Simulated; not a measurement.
# Sc2ZnS4: further runs on the relaxed cell

This session takes Sc2ZnS4 and sets out to relax it again with other functionals.

Method: DFT PBE, scalar-relativistic, plane waves, PAW.

## (1) Starting point

The structure is cubic, space group Fd-3m (No. 227). Conventional cell: a = 10.540 Å, b = 10.540 Å, c = 10.540 Å, α = 90.00°, β = 90.00°, γ = 90.00°. Around Sc (site symmetry -3m) lie 6 S at 2.58 Å. Zn (site symmetry -43m) is surrounded by 4 S at 2.37 Å. S (site symmetry 3m) is surrounded by 1 Zn at 2.37 Å and 3 Sc at 2.58 Å.

As a file:

```
CELL_PARAMETERS angstrom
0.00000 5.27011 5.27011
5.27011 0.00000 5.27011
5.27011 5.27011 0.00000
ATOMIC_POSITIONS crystal
Sc 0.62500 0.12500 0.12500
Sc 0.12500 0.62500 0.12500
Sc 0.12500 0.12500 0.62500
Sc 0.12500 0.12500 0.12500
Zn 0.75000 0.75000 0.75000
Zn 0.50000 0.50000 0.50000
S 0.35997 0.88001 0.88001
S 0.88001 0.35997 0.88001
S 0.88001 0.88001 0.35997
S 0.88001 0.88001 0.88001
S 0.89003 0.36999 0.36999
S 0.36999 0.89003 0.36999
S 0.36999 0.36999 0.89003
S 0.36999 0.36999 0.36999
```

It goes back to an entry of the Materials Project.

It is the result of an earlier relaxation at this level (volume 20.91 Å³/atom; gap on the mesh: 0.57 eV).

## (2) The cell under PBEsol

File input.yaml:

```yaml
crystal:
  lattice:
    - [0.0, 5.2701065781, 5.2701065781]
    - [5.2701065781, 0.0, 5.2701065781]
    - [5.2701065781, 5.2701065781, 0.0]
  atoms:
    - { symbol: Sc, position: [0.625, 0.125, 0.125] }
    - { symbol: Sc, position: [0.125, 0.625, 0.125] }
    - { symbol: Sc, position: [0.125, 0.125, 0.625] }
    - { symbol: Sc, position: [0.125, 0.125, 0.125] }
    - { symbol: Zn, position: [0.75, 0.75, 0.75] }
    - { symbol: Zn, position: [0.5, 0.5, 0.5] }
    - { symbol: S, position: [0.3599705882, 0.8800098039, 0.8800098039] }
    - { symbol: S, position: [0.8800098039, 0.3599705882, 0.8800098039] }
    - { symbol: S, position: [0.8800098039, 0.8800098039, 0.3599705882] }
    - { symbol: S, position: [0.8800098039, 0.8800098039, 0.8800098039] }
    - { symbol: S, position: [0.8900294118, 0.3699901961, 0.3699901961] }
    - { symbol: S, position: [0.3699901961, 0.8900294118, 0.3699901961] }
    - { symbol: S, position: [0.3699901961, 0.3699901961, 0.8900294118] }
    - { symbol: S, position: [0.3699901961, 0.3699901961, 0.3699901961] }
basis:
  ecutwfc: 420
kpoints:
  mp_grid: { grid: [6, 6, 6] }
hamiltonian:
  xc: pbesol
scf:
  occupations: { method: gaussian, width: 0.02 }
output:
  forces: true
  stress: true
  eigenvalues: true
relax:
  adjacent_minimum: "off"
  f_tol: 0.005
  max_steps: 50
  cell: { stress_tol: 0.05 }
```

The run is started by

```console
$ dft run input.yaml --threads 4 --pin off --max-ram 10240MiB --backend cpu --events-out ev --progress --plain --runs-dir out
```

What it wrote:

```text
Warning: RAYON_NUM_THREADS=4 ignored (pool sized by the plan → 4); use --threads N
Engine: dft, aarch64-unknown-linux-gnu
Pseudopotentials: kind: paw
Pseudopotential: Sc, paw, valence charge 11, recommended cutoff 420 eV (normal), Sc.paw
Pseudopotential: Zn, paw, valence charge 12, recommended cutoff 420 eV (normal), Zn.paw
Pseudopotential: S, paw, valence charge 6, recommended cutoff 420 eV (normal), S.paw
Functional definition: PBEsol
  exchange = pbesol_x
  correlation = pbesol_c
Crystal: 14 atoms, lattice volume = 292.744 Å³
Basis set: ecut = 420 eV, 5769 PW (Γ), exchange–correlation on 100×100×100 points (8 copies of the dense FFT grid, shifted against one another)
Bands: 72, of which v1, the nominal top of the filled ones, is band 58 counted from 1 (57 counted from 0)
Symmetry: 48 space group operations
Space group: Fd-3m (ITA 227), of the structure as read, at distance tolerance 6.6e-5 Å
k-points: 16 of 216
Non-local potential: Sc, projectors of the file, l = 0: 3, l = 1: 2, l = 2: 3, l = 3: 1
Non-local potential: Zn, projectors of the file, l = 0: 2, l = 1: 2, l = 2: 3, l = 3: 1
Non-local potential: S, projectors of the file, l = 0: 2, l = 1: 2, l = 2: 2
PAW form: soft (Blöchl's): semilocal exchange-correlation on the pseudo side does not see the compensation charge
PAW frozen core: Sc, regenerated for the run's functional, and the local potential with it (the file was generated under x = pbe(κ = 0.804, μ = 0.2195149727645171), c = pbe(β = 0.06672455060314922))
PAW frozen core: Zn, regenerated for the run's functional, and the local potential with it (the file was generated under x = pbe(κ = 0.804, μ = 0.2195149727645171), c = pbe(β = 0.06672455060314922))
PAW frozen core: S, regenerated for the run's functional, and the local potential with it (the file was generated under x = pbe(κ = 0.804, μ = 0.2195149727645171), c = pbe(β = 0.06672455060314922))
PAW one-centre angular grid: Sc, 590 points (default); XC on 64 Gauss nodes
PAW one-centre angular grid: Zn, 590 points (default); XC on 64 Gauss nodes
PAW one-centre angular grid: S, 110 points (default); XC on 64 Gauss nodes
Initial density: superposition of atomic densities (neutral atoms: chi_scale 0, normalization atom), corrected by the library's trained network
Initial wavefunctions: pseudopotential atomic-orbital guess
Functional: x = pbesol(κ = 0.804, μ = 0.12345679012345678), c = pbesol(β = 0.046)
SCF iter   1: F=—  HF=-22109.248671 eV  |F-HF|=—  |Δ(HF+E_count)|=         —  Δρ=5.09e-3  dr2=1.15e-1  ethr=1.77e-3  ⟨swp⟩=6.2  Hψ=4575  notcnv=0  defer=8
preconditioner: auto → Resta (q_TF=auto, 2.338 Å⁻¹)  ε∞=7.4  [insulator: Δε(μ)=0.390 eV  Ē_g=7.856 eV  σ=0.020 eV  W_gap=1.00  n_scr=58 (ndim 8)  ℏωp=19.9 eV  f_vac=0.019  D(μ)=0.00/eV (n_scr^D=0)  ε∞_Penn≈7.4]
SCF iter   2: F=—  HF=-22109.220931 eV  |F-HF|=—  |Δ(HF+E_count)|=   2.77e-2  Δρ=2.10e-3  dr2=1.72e-2  ethr=9.92e-5  ⟨swp⟩=2.0  Hψ=1778  notcnv=0  defer=94
SCF iter   3: F=—  HF=-22109.217236 eV  |F-HF|=—  |Δ(HF+E_count)|=   3.70e-3  Δρ=1.12e-3  dr2=3.35e-3  ethr=1.48e-5  ⟨swp⟩=2.0  Hψ=1688  notcnv=0  defer=118
SCF iter   4: F=—  HF=-22109.216533 eV  |F-HF|=—  |Δ(HF+E_count)|=   7.03e-4  Δρ=4.34e-4  dr2=4.50e-4  ethr=2.89e-6  ⟨swp⟩=2.0  Hψ=1509  notcnv=0  defer=118
SCF iter   5: F=—  HF=-22109.216530 eV  |F-HF|=—  |Δ(HF+E_count)|=   2.37e-6  Δρ=1.81e-4  dr2=1.04e-4  ethr=3.88e-7  ⟨swp⟩=2.1  Hψ=1498  notcnv=0  defer=118
SCF iter   6: F=—  HF=-22109.216607 eV  |F-HF|=—  |Δ(HF+E_count)|=   7.68e-5  Δρ=4.14e-5  dr2=6.62e-6  ethr=8.97e-8  ⟨swp⟩=2.1  Hψ=1533  notcnv=0  defer=118
SCF iter   7: F=—  HF=-22109.216533 eV  |F-HF|=—  |Δ(HF+E_count)|=   7.40e-5  Δρ=7.52e-6  dr2=2.86e-7  ethr=5.70e-9  ⟨swp⟩=2.0  Hψ=1701  notcnv=0  defer=118
SCF iter   8: F=-22109.216533 eV  HF=-22109.216533 eV  |F-HF|=1.49e-8  |Δ(HF+E_count)|=   4.52e-7  Δρ=2.54e-6  dr2=2.38e-8  ethr=8.62e-11  ⟨swp⟩=10.5  Hψ=4891  notcnv=0
SCF 1 converged in 8 iterations: F = -22109.216533 eV  dr2 = 2.38e-8
relax step   1: F+E_penalty+E_count = -22109.21653344 eV  Δ(F+E_penalty+E_count) = +0.000e0 eV  max|allowed force component| = 5.932e-3 eV/Å  Δτ_max = 0.0000 Å  P = -3.171 GPa  Ω = 292.744 Å³  (8 SCF iters, dr2 threshold 1.00e-7 eV, accepted)
Crystal: 14 atoms, lattice volume = 280.160 Å³
Basis set: ecut = 420 eV, 5577 PW (Γ), exchange–correlation on 100×100×100 points (8 copies of the dense FFT grid, shifted against one another)
Initial density: handed on by an earlier stage of this run
Initial wavefunctions: those handed on with the density
iter 1 solved again at ethr=1.38e-4 eV; its pass at ethr=3.10e-3 eV (dr2=1.60e-1 eV) is discarded
SCF iter   1: F=—  HF=-22109.353065 eV  |F-HF|=—  |Δ(HF+E_count)|=         —  Δρ=3.77e-3  dr2=1.63e-1  ethr=1.38e-4  ⟨swp⟩=4.2  Hψ=4593  notcnv=0  defer=5
preconditioner: auto → Resta (q_TF=auto, 2.355 Å⁻¹)  ε∞=7.5  [insulator: Δε(μ)=0.358 eV  Ē_g=7.995 eV  σ=0.020 eV  W_gap=1.00  n_scr=58 (ndim 8)  ℏωp=20.3 eV  f_vac=0.011  D(μ)=0.00/eV (n_scr^D=0)  ε∞_Penn≈7.5]
SCF iter   2: F=—  HF=-22109.324110 eV  |F-HF|=—  |Δ(HF+E_count)|=   2.90e-2  Δρ=1.31e-3  dr2=1.69e-2  ethr=1.38e-4  ⟨swp⟩=3.4  Hψ=1874  notcnv=0  defer=22
SCF iter   3: F=—  HF=-22109.320327 eV  |F-HF|=—  |Δ(HF+E_count)|=   3.78e-3  Δρ=7.06e-4  dr2=3.19e-3  ethr=1.46e-5  ⟨swp⟩=2.6  Hψ=1886  notcnv=0  defer=22
SCF iter   4: F=—  HF=-22109.319945 eV  |F-HF|=—  |Δ(HF+E_count)|=   3.82e-4  Δρ=4.34e-4  dr2=5.96e-4  ethr=2.75e-6  ⟨swp⟩=2.1  Hψ=1784  notcnv=0  defer=22
SCF iter   5: F=—  HF=-22109.319745 eV  |F-HF|=—  |Δ(HF+E_count)|=   2.00e-4  Δρ=1.79e-4  dr2=1.29e-4  ethr=5.14e-7  ⟨swp⟩=2.0  Hψ=1525  notcnv=0  defer=22
SCF iter   6: F=—  HF=-22109.319824 eV  |F-HF|=—  |Δ(HF+E_count)|=   7.85e-5  Δρ=3.94e-5  dr2=5.48e-6  ethr=1.11e-7  ⟨swp⟩=2.0  Hψ=1716  notcnv=0  defer=22
SCF iter   7: F=-22109.319835 eV  HF=-22109.319834 eV  |F-HF|=3.54e-7  |Δ(HF+E_count)|=   1.05e-5  Δρ=1.29e-5  dr2=4.46e-7  ethr=1.21e-9  ⟨swp⟩=9.8  Hψ=5430  notcnv=0
SCF 2 converged in 7 iterations: F = -22109.319835 eV  dr2 = 4.46e-7
relax step   2: F+E_penalty+E_count = -22109.31983469 eV  Δ(F+E_penalty+E_count) = -1.033e-1 eV  max|allowed force component| = 1.642e-1 eV/Å  Δτ_max = 0.0076 Å  P = +0.519 GPa  Ω = 280.160 Å³  energy of the carried Pulay correction = +1.657e-3 eV  (7 SCF iters, dr2 threshold 1.40e-6 eV, accepted)
Crystal: 14 atoms, lattice volume = 280.467 Å³
iter 1 solved again at ethr=9.06e-6 eV; its pass at ethr=3.10e-3 eV (dr2=1.05e-2 eV) is discarded
SCF iter   1: F=—  HF=-22109.342605 eV  |F-HF|=—  |Δ(HF+E_count)|=         —  Δρ=1.43e-3  dr2=1.12e-2  ethr=9.06e-6  ⟨swp⟩=3.8  Hψ=4122  notcnv=0  defer=1
preconditioner: auto → Resta (q_TF=auto, 2.355 Å⁻¹)  ε∞=7.3  [insulator: Δε(μ)=0.399 eV  Ē_g=8.110 eV  σ=0.020 eV  W_gap=1.00  n_scr=58 (ndim 8)  ℏωp=20.3 eV  f_vac=0.013  D(μ)=0.00/eV (n_scr^D=0)  ε∞_Penn≈7.3]
SCF iter   2: F=—  HF=-22109.340702 eV  |F-HF|=—  |Δ(HF+E_count)|=   1.90e-3  Δρ=5.43e-4  dr2=1.07e-3  ethr=9.06e-6  ⟨swp⟩=2.5  Hψ=1677  notcnv=0
SCF iter   3: F=—  HF=-22109.340413 eV  |F-HF|=—  |Δ(HF+E_count)|=   2.89e-4  Δρ=2.85e-4  dr2=1.97e-4  ethr=9.19e-7  ⟨swp⟩=2.3  Hψ=1612  notcnv=0
SCF iter   4: F=—  HF=-22109.340390 eV  |F-HF|=—  |Δ(HF+E_count)|=   2.30e-5  Δρ=1.40e-4  dr2=3.66e-5  ethr=1.69e-7  ⟨swp⟩=2.0  Hψ=1602  notcnv=0
SCF iter   5: F=—  HF=-22109.340374 eV  |F-HF|=—  |Δ(HF+E_count)|=   1.60e-5  Δρ=3.74e-5  dr2=4.07e-6  ethr=3.15e-8  ⟨swp⟩=2.0  Hψ=1686  notcnv=0
SCF iter   6: F=-22109.340375 eV  HF=-22109.340375 eV  |F-HF|=8.39e-8  |Δ(HF+E_count)|=   5.45e-7  Δρ=7.41e-6  dr2=2.43e-7  ethr=1.21e-9  ⟨swp⟩=8.4  Hψ=5246  notcnv=0
SCF 3 converged in 6 iterations: F = -22109.340375 eV  dr2 = 2.43e-7
relax step   3: F+E_penalty+E_count = -22109.34037453 eV  Δ(F+E_penalty+E_count) = -2.054e-2 eV  max|allowed force component| = 2.822e-2 eV/Å  Δτ_max = 0.0215 Å  P = +0.026 GPa  Ω = 280.467 Å³  energy of the carried Pulay correction = +1.615e-3 eV  (6 SCF iters, dr2 threshold 1.40e-6 eV, accepted)
[... 10 lines left out ...]
relax step   4: F+E_penalty+E_count = -22109.34100958 eV  Δ(F+E_penalty+E_count) = -6.350e-4 eV  max|allowed force component| = 5.003e-4 eV/Å  Δτ_max = 0.0035 Å  P = -0.011 GPa  Ω = 280.780 Å³  energy of the carried Pulay correction = +1.573e-3 eV  (6 SCF iters, dr2 threshold 4.98e-8 eV, accepted)
Initial wavefunctions: pseudopotential atomic-orbital guess (no wavefunctions were taken with the density)
iter 1 solved again at ethr=3.18e-8 eV; its pass at ethr=3.10e-3 eV (dr2=3.69e-5 eV) is discarded
SCF iter   1: F=—  HF=-22109.339553 eV  |F-HF|=—  |Δ(HF+E_count)|=         —  Δρ=3.97e-5  dr2=9.22e-7  ethr=3.18e-8  ⟨swp⟩=3.6  Hψ=7813  notcnv=0
preconditioner: auto → Resta (q_TF=auto, 2.355 Å⁻¹)  ε∞=7.3  [insulator: Δε(μ)=0.385 eV  Ē_g=8.085 eV  σ=0.020 eV  W_gap=1.00  n_scr=58 (ndim 8)  ℏωp=20.3 eV  f_vac=0.014  D(μ)=0.00/eV (n_scr^D=0)  ε∞_Penn≈7.3]
SCF iter   2: F=—  HF=-22109.339463 eV  |F-HF|=—  |Δ(HF+E_count)|=   8.99e-5  Δρ=4.66e-5  dr2=2.92e-6  ethr=7.95e-10  ⟨swp⟩=2.1  Hψ=1795  notcnv=0
SCF iter   3: F=—  HF=-22109.339463 eV  |F-HF|=—  |Δ(HF+E_count)|=   1.02e-7  Δρ=9.91e-6  dr2=8.33e-8  ethr=7.95e-10  ⟨swp⟩=2.0  Hψ=1686  notcnv=0
SCF iter   4: F=—  HF=-22109.339463 eV  |F-HF|=—  |Δ(HF+E_count)|=   1.92e-7  Δρ=1.69e-6  dr2=4.15e-9  ethr=7.18e-11  ⟨swp⟩=2.0  Hψ=1711  notcnv=0
SCF iter   5: F=—  HF=-22109.339463 eV  |F-HF|=—  |Δ(HF+E_count)|=   1.46e-8  Δρ=8.73e-7  dr2=2.59e-9  ethr=3.58e-12  ⟨swp⟩=2.0  Hψ=1823  notcnv=0
SCF iter   6: F=—  HF=-22109.339463 eV  |F-HF|=—  |Δ(HF+E_count)|=  7.06e-10  Δρ=2.64e-7  dr2=1.46e-10  ethr=2.23e-12  ⟨swp⟩=2.0  Hψ=1650  notcnv=0
SCF iter   7: F=-22109.339463 eV  HF=-22109.339463 eV  |F-HF|=1.82e-11  |Δ(HF+E_count)|=  2.07e-10  Δρ=6.29e-8  dr2=2.01e-11  ethr=1.00e-12  ⟨swp⟩=4.2  Hψ=3445  notcnv=0
SCF 5 converged in 7 iterations: F = -22109.339463 eV  dr2 = 2.01e-11
relax step   5: F+E_penalty+E_count = -22109.33946266 eV  Δ(F+E_penalty+E_count) = +1.547e-3 eV  max|allowed force component| = 4.230e-4 eV/Å  Δτ_max = 0.0000 Å  P = -0.011 GPa  Ω = 280.780 Å³  stress off target by 1.12e-2 GPa  SCF on the basis re-selected at this cell (its energy is not comparable with the rows above)  (7 SCF iters)
basis re-selected at this cell: Δ(F+E_penalty+E_count) = +1.547e-3 eV, ΔP = -0.000 GPa vs the last step (what re-selecting the basis moved, of the pressure what is left beyond the Pulay correction that the steps carried, after the strain that the cell walked since its last selection, with what the two solves' SCF thresholds leave and, on support functions, any second-order correction that the steps lacked; it is no measure of the basis error at this ecutwfc). This SCF's stress stands 1.12e-2 GPa from its target on what of the cell is left free (relax.cell.stress_tol is 5.00e-2 GPa) and its largest allowed force component is 4.23e-4 eV/Å (relax.f_tol is 5.00e-3 eV/Å): within both
SCF converged after 7 iterations
Free energy (F): -22109.339463 eV
Harris-Foulkes:  -22109.339463 eV  (|F-HF|=1.82e-11)
Internal energy: -22109.339463 eV  (E = F + TS)
E sigma→0 (E₀):  -22109.339463 eV
Fermi energy:    7.051327 eV
--- Per-component energies (eV) ---
  E_band       = -684.485294
  E_kinetic    = 2171.179630
  E_local      = -8532.381889  (includes V_loc(G=0)·N_el)
  E_nonlocal   = 1784.042835
  E_hartree    = 3257.017702
  E_xc         = -1462.266591
  E_vxc        = -1329.540080  (∫ρ·V_xc dr)
  E_paw        = -11980.990773  (= ΣΔE_a)
  E_vpaw       = -1291.820706  (= ΣTr[D̂ρ^β])
  E_aug_tail   = -0.000667  (compensation charges beyond the density's cutoff)
  E_ewald      = -7348.546114
  E_core_change = 2.606404  (= ΣΔE_core)
  E_smearing   = -0.000000  (= −TS)
  E_closure    = -0.000000  (closes the sum)
  Σ components = -22109.339463   (vs F -22109.339463, Δ=0.00e0)
--- Forces (eV/Å), atoms counted from 1 ---
  atom   1  Sc     0.00000000     0.00000000    -0.00000000
  atom   2  Sc    -0.00000000     0.00000000     0.00000000
  atom   3  Sc     0.00000000     0.00000000     0.00000000
  atom   4  Sc     0.00000000    -0.00000000     0.00000000
  atom   5  Zn     0.00000000     0.00000000    -0.00000000
  atom   6  Zn    -0.00000000    -0.00000000    -0.00000000
  atom   7  S     -0.00042300     0.00042300     0.00042300
  atom   8  S      0.00042300    -0.00042300     0.00042300
  atom   9  S      0.00042300     0.00042300    -0.00042300
  atom  10  S     -0.00042300    -0.00042300    -0.00042300
  atom  11  S      0.00042300    -0.00042300    -0.00042300
  atom  12  S     -0.00042300     0.00042300    -0.00042300
  atom  13  S     -0.00042300    -0.00042300     0.00042300
  atom  14  S      0.00042300     0.00042300     0.00042300
  max |Σ_I F_I| component: 3.46e-17 eV/Å
--- Stress (GPa, compression-positive) ---
       -0.011232      -0.000000      -0.000000
       -0.000000      -0.011232      -0.000000
       -0.000000      -0.000000      -0.011232
  P = ⅓ Tr σ = -0.0112 GPa (-0.112 kbar)
--- Band table (eV; the first three rows and the last of 16) ---
  k-point 0: bands = ["-41.8955", "-41.8850", "-41.8850", "-41.8850", "-20.7817", "-20.6790", "-20.6790", "-20.6790", "-20.6110", "-20.6110", "-20.5944", "-20.5944", "-20.5944", "-20.5689", "-20.5689", "-20.5689", "-6.0158", "-4.8699", "-4.7471", "-4.7471", "-4.7471", "-4.6956", "-4.6956", "-4.6956", "0.4921", "0.4921", "0.4921", "0.5539", "0.5539", "0.5610", "0.5610", "0.5610", "0.6211", "0.6211", "0.9857", "1.7028", "2.4208", "2.4208", "2.4208", "3.6715", "3.6715", "4.8733", "4.8733", "4.8733", "4.9015", "4.9015", "5.1045", "5.1045", "5.1045", "5.1753", "5.1753", "5.1753", "5.6799", "5.6799", "5.6799", "6.8582", "6.8582", "6.8582", "7.2433", "8.2370", "8.2370", "9.1888", "9.1888", "9.1888", "9.8249", "10.3711", "10.3711", "10.3711", "10.4630", "10.4630", "10.4630", "11.3126"]
  k-point 1: bands = ["-41.8950", "-41.8855", "-41.8850", "-41.8850", "-20.7754", "-20.6798", "-20.6766", "-20.6766", "-20.6102", "-20.6102", "-20.6001", "-20.5948", "-20.5948", "-20.5718", "-20.5718", "-20.5689", "-5.9477", "-4.9073", "-4.8234", "-4.7585", "-4.7585", "-4.6927", "-4.6860", "-4.6860", "0.4809", "0.4885", "0.4939", "0.4939", "0.5508", "0.5508", "0.5589", "0.5589", "0.6192", "0.6192", "1.1865", "1.7722", "2.5415", "2.5415", "2.6422", "3.6725", "3.6725", "4.5011", "4.6891", "4.6891", "4.8961", "4.8961", "4.9531", "5.0893", "5.1369", "5.1369", "5.1765", "5.1765", "5.6063", "5.6063", "5.7918", "6.3506", "6.7617", "6.7617", "7.5837", "8.4264", "8.4264", "9.2650", "9.2650", "9.2887", "9.7234", "10.2550", "10.2550", "10.3678", "10.4400", "10.4400", "10.7271", "11.3439"]
  k-point 2: bands = ["-41.8937", "-41.8867", "-41.8850", "-41.8850", "-20.7611", "-20.6823", "-20.6713", "-20.6713", "-20.6125", "-20.6075", "-20.6075", "-20.5965", "-20.5965", "-20.5782", "-20.5782", "-20.5689", "-5.7556", "-5.1240", "-4.8992", "-4.7752", "-4.7752", "-4.6747", "-4.6728", "-4.6728", "0.4053", "0.4686", "0.4998", "0.4998", "0.5314", "0.5314", "0.5681", "0.5681", "0.6140", "0.6140", "1.5838", "1.9216", "2.8721", "2.8721", "3.2432", "3.6200", "3.6200", "3.8382", "4.3732", "4.3732", "4.6356", "4.8579", "4.8579", "4.9031", "4.9031", "4.9708", "5.2706", "5.2706", "5.3682", "5.6935", "5.6935", "5.9640", "6.5464", "6.5464", "8.1840", "8.7708", "8.7708", "9.2680", "9.4293", "9.4293", "9.5277", "9.9786", "9.9786", "10.3598", "10.4224", "10.4224", "11.1083", "11.2860"]
  k-point 15: bands = ["-41.8902", "-41.8902", "-41.8850", "-41.8850", "-20.7205", "-20.7205", "-20.6579", "-20.6579", "-20.6164", "-20.6164", "-20.6035", "-20.6035", "-20.5890", "-20.5890", "-20.5791", "-20.5791", "-5.2852", "-5.2852", "-5.0870", "-5.0870", "-4.7238", "-4.7238", "-4.6322", "-4.6322", "0.3920", "0.3920", "0.5015", "0.5015", "0.5243", "0.5243", "0.5928", "0.5928", "0.5954", "0.5954", "2.2149", "2.2149", "3.1008", "3.1008", "3.7027", "3.7027", "3.9775", "3.9775", "4.1159", "4.1159", "4.2604", "4.2604", "4.7134", "4.7134", "4.8666", "4.8666", "5.0612", "5.0612", "5.3676", "5.3676", "5.6815", "5.6815", "5.9112", "5.9112", "8.7977", "8.7977", "9.3730", "9.3730", "9.7715", "9.7715", "9.9660", "9.9660", "10.2569", "10.2569", "10.3358", "10.3358", "10.6263", "10.6263"]
--- Relaxed structure (4 steps of the walk, 4 accepted, 1 SCFs on fresh bases) ---
  F+E_penalty+E_count = -22109.33946266 eV   max|allowed force component| = 4.230e-4 eV/Å   (the final SCF, on the basis selected at the relaxed cell)
  cell:  # Å, volume = 280.7799 Å³
    - [-2.5476860164477963e-35, 5.197310327138103, 5.197310327138103]
    - [5.197310327138103, -4.331066227961252e-34, 5.197310327138103]
    - [5.197310327138103, 5.197310327138103, -6.114446439474709e-34]
  atoms:
    - { symbol: Sc, position: [0.625, 0.12500000000000003, 0.125] }
    - { symbol: Sc, position: [0.12500000000000003, 0.625, 0.125] }
    - { symbol: Sc, position: [0.12500000000000003, 0.12500000000000003, 0.625] }
    - { symbol: Sc, position: [0.12500000000000003, 0.12500000000000003, 0.12500000000000003] }
    - { symbol: Zn, position: [0.7500000000000001, 0.7500000000000001, 0.7500000000000001] }
    - { symbol: Zn, position: [0.5000000000000001, 0.5000000000000001, 0.5000000000000001] }
    - { symbol: S, position: [0.36167958564250324, 0.8794401381191657, 0.8794401381191655] }
    - { symbol: S, position: [0.8794401381191657, 0.36167958564250324, 0.8794401381191655] }
    - { symbol: S, position: [0.8794401381191657, 0.8794401381191657, 0.36167958564250324] }
    - { symbol: S, position: [0.8794401381191657, 0.8794401381191657, 0.8794401381191657] }
    - { symbol: S, position: [0.8883204143574968, 0.3705598618808345, 0.37055986188083456] }
    - { symbol: S, position: [0.3705598618808345, 0.8883204143574968, 0.37055986188083456] }
    - { symbol: S, position: [0.3705598618808345, 0.3705598618808345, 0.8883204143574968] }
    - { symbol: S, position: [0.3705598618808345, 0.3705598618808345, 0.3705598618808345] }
```

Wall time 43 s (4 threads of Arm Neoverse V1, shared host); peak memory 1 GiB.

The steps of the relaxation:

```
step  E - E(step 1) (eV/cell)  largest force component (eV/Å)  pressure (GPa)  volume (Å³)
   1                   0.0000                          0.0059           -3.17       292.74
   2                  -0.1033                          0.1642            0.52       280.16
   3                  -0.1238                          0.0282            0.03       280.47
   4                  -0.1245                          0.0005           -0.01       280.78
   5                  -0.1229                          0.0004           -0.01       280.78
```

Step 1 is the start. Step 5 repeats the geometry before it on a plane-wave basis chosen anew for that cell, so its energy need not be comparable with the rows above.

|  | before | after | change |
| --- | --- | --- | --- |
| a (Å) | 7.453 | 7.350 | -1.4 % |
| b (Å) | 7.453 | 7.350 | -1.4 % |
| c (Å) | 7.453 | 7.350 | -1.4 % |
| volume (Å³/atom) | 20.91 | 20.06 | -4.1 % |
| shortest distance (Å) | 2.373 | 2.330 | -1.8 % |
| space group (0.01 Å) | Fd-3m | Fd-3m | same |

Forces and stress were held to the start's 48 operations: a distortion of lower symmetry was not tested.

(Part 1 of 3 ends here.)
